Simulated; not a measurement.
**17O NMR of the central transition in Y4Zr3O12**

Cell: a Materials Project structure (computed, not necessarily an observed phase), atoms as given.

```xyz
19
Lattice="6.3243 0.0000 0.0000 -1.0646 6.2796 0.0000 -0.9672 -1.2975 6.3386" Properties=species:S:1:pos:R:3 pbc="T T T"
Y     3.1089    4.9269    2.4766
Y     0.8686    3.2701    5.4881
Y     1.1836    0.0552    3.8620
Y     3.4239    1.7120    0.8505
Zr    0.0000    0.0000    0.0000
Zr    4.2969    1.6249    4.2527
Zr   -0.0044    3.3572    2.0859
O     2.4706    1.5534    5.2021
O     4.2224    3.0270    2.6992
O     1.1868    4.3635    3.5830
O     1.8219    3.4288    1.1365
O     0.0701    1.9552    3.6394
O     3.1057    0.6187    2.7556
O    -1.4295    3.1139    5.6027
O     5.0632   -0.3571    4.4063
O     3.2884    5.7850    0.3741
O     5.7220    1.8682    0.7359
O    -0.7707    5.3393    1.9323
O     1.0041   -0.8029    5.9646
```

Sites (sets of like atoms) are named by element and the number of their first atom in this list.

Computed with an electronic-structure code: DFT, PBE, plane waves and PAW, scalar-relativistic, 420 eV cutoff, Γ-centred 4×4×4 k-points, Fermi–Dirac smearing 0.02 eV.

17O has I = 5/2 and Q = -25.58 mb (Pyykkö 2018); at 7.05 T its Larmor frequency is ν₀ = 40.7 MHz. Only the quadrupole interaction is simulated: positions count from each site's isotropic chemical shift, and J coupling is left out, as are shift anisotropy and dipolar coupling, which fast spinning averages.

Problem. Give C_Q, η, the quadrupolar product P_Q = |C_Q|(1 + η²/3)^½, the second-order isotropic shift and the breadth of the pattern (fast magic-angle spinning) for each O site.

Solution. 

```tsv
site	first shell	C_Q (MHz)	η	P_Q (MHz)	δ_QIS (ppm)	breadth (kHz)
O8	1 Zr at 2.06 Å, 3 Y at 2.29–2.39 Å	-1.07	1.00	1.24	-5.55	0.494
O9	2 Zr at 2.09–2.21 Å, 2 Y at 2.21–2.41 Å	-1.25	0.15	1.25	-5.70	0.518
O10	1 Zr at 2.16 Å, 3 Y at 2.22–2.29 Å	-1.13	0.83	1.25	-5.68	0.523
O14	2 Zr at 2.10 Å, 1 Y at 2.31 Å; also 1 Zr at 3.05 Å	-1.17	0.26	1.18	-5.08	0.472
O15	2 Zr at 2.13–2.17 Å, 2 Y at 2.35–2.54 Å	-0.849	0.33	0.864	-2.70	0.253
O16	1 Zr at 2.07 Å, 3 Y at 2.26–2.44 Å	1.25	0.39	1.28	-5.90	0.556
```

δ_QIS = −(ν_Q²/30ν₀²)[I(I+1) − 3/4](1 + η²/3) × 10⁶ ppm with ν_Q = 3|C_Q|/[2I(2I−1)]; it falls as 1/B₀² in ppm, and the breadth as 1/B₀ in kHz.

Without spin–orbit coupling (the program notes it for Y and Zr) the gradients can shift by some per cent, and by up to a factor of two, as the program warns.

The run took 79 s of wall time (78 s of CPU time) and 1.1 GiB at its peak, on 1 thread of Intel Xeon Platinum 8488C (Sapphire Rapids) (x86_64; 32 cores open to the job, memory cap 2.5 GiB, no GPU), a shared host with a load of 0.6 a core.
